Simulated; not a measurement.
MgTe:

```xyz
2
Lattice="0.0000 2.9724 2.9724 2.9724 0.0000 2.9724 2.9724 2.9724 0.0000" Properties=species:S:1:pos:R:3 pbc="T T T"
Te    2.9724    2.9724    2.9724
Mg    0.0000    0.0000    0.0000
```

The cell comes from a database or a generator and needn't be the stable form of this composition.

| Property | Result |
| --- | --- |
| Program | unnamed code |
| Task | single point |
| Functional | PBE |
| Potentials or basis | built-in PAW |
| Cutoff | 420 eV (not typed: the program's choice for these potentials) |
| k mesh | 8 × 8 × 8 |
| Occupations | fermi-dirac, width 0.05 eV |
| Spin | no spin polarisation |

On this cell: pressure 0.7 GPa; largest force zero by symmetry; band gap on the k mesh 0.46 eV, indirect (least direct gap 2.20 eV).

The same run follows on a disturbed copy (atoms moved at random, drawn with an rms of 0.05 Å):

```xyz
2
Lattice="0.0000 2.9724 2.9724 2.9724 0.0000 2.9724 2.9724 2.9724 0.0000" Properties=species:S:1:pos:R:3 pbc="T T T"
Te    2.9872    2.9819    2.9882
Mg    0.0321    0.0427   -0.0239
```

Problem. What does the disturbed cell give?

Solution. The energy moves by +1.2 meV/atom; pressure 0.8 GPa; largest force 0.089 eV/Å; band gap on the k mesh 0.46 eV, indirect (least direct gap 2.20 eV).

Forces in eV/Å, atoms in the order of the input:
```
Te   0.028  0.054 -0.065
Mg  -0.028 -0.054  0.065
```

Caveats: spin-orbit coupling is left out, which moves the levels of the heavy elements.

A k mesh can miss the band edges.

Time and hardware: of two timed runs behind this (PBE single point; inputs of 2 atoms), the shorter needed 0.52 s of wall time and the longer 5.5 s, on 2 threads of Intel Xeon 6975P-C (Granite Rapids). Launch command: `dft run input.yaml --threads 2 --pin off --max-ram 5120MiB --backend cpu --events-out ev --progress --plain --runs-dir out`. The hosts were shared, so the times are rough. The program was a development build.
